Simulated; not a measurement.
## How much do the gradients of AlH3O3 depend on the method?

Cell: a Materials Project structure (computed, not necessarily an observed phase), atoms as given.

Space group P-1 (No. 2); a = 5.0629, b = 5.1467, c = 5.5966 Å, α = 64.62°, β = 64.61°, γ = 61.44°.

```csv
site,Wyckoff,site symmetry,x,y,z
Al,2i,1,0.3252,0.3331,0.0067
H3,2i,1,0.4975,0.8462,0.4053
H5,2i,1,0.1527,0.6253,0.3668
H7,2i,1,0.8930,0.1361,0.2286
O9,2i,1,0.5659,0.9362,0.2075
O11,2i,1,0.3123,0.5543,0.2093
O13,2i,1,0.9198,0.3138,0.2232
```

One atom of each set is listed.

First run. Method: Kohn–Sham DFT, PBE, plane waves and PAW, scalar-relativistic, 420 eV cutoff, Γ-centred 5×5×4 k-points, Fermi–Dirac smearing 0.02 eV.

```csv
site,V_zz (10²¹ V/m²),η
Al,-0.22,0.76
H3,4.15,0.05
H5,4.10,0.06
H7,4.10,0.03
O9,12.11,0.49
O11,13.26,0.55
O13,11.77,0.33
```

Second run. The same atoms and settings, except that the gradients are read without the response of the frozen cores to their surroundings (frozen_core: stored), which the first run includes.

Question: What does the second run give?

Answer: 

| site | V_zz | η | change of V_zz |
| --- | --- | --- | --- |
| Al | 0.30 | 0.50 | – |
| H3 | 4.15 | 0.05 | 0.00 |
| H5 | 4.10 | 0.06 | 0.00 |
| H7 | 4.10 | 0.03 | 0.00 |
| O9 | 12.45 | 0.49 | +0.34 |
| O11 | 13.63 | 0.55 | +0.37 |
| O13 | 12.09 | 0.33 | +0.32 |

The largest change of V_zz along a kept axis is on O11, from 13.26 to 13.63. In per cent, |V_zz| changes by 0 on H, +3 on O (all sites that start above 0.5). On Al the largest principal value lies along another axis in the second run, so the two V_zz can't be compared directly.

The largest force is 0.7 eV/Å, so the atoms aren't at the calculated equilibrium and relaxing them would move these values.

Of two timed runs behind this (inputs of 14 atoms), the shorter needed 21 s of wall time and the longer 23 s, on one thread of Arm Neoverse V1. Launch command: `dft run input.yaml --threads 1 --pin off --max-ram 2560MiB --backend cpu --events-out ev --progress --plain --runs-dir out`. The hosts were shared, so the times are rough. The program was a development build.
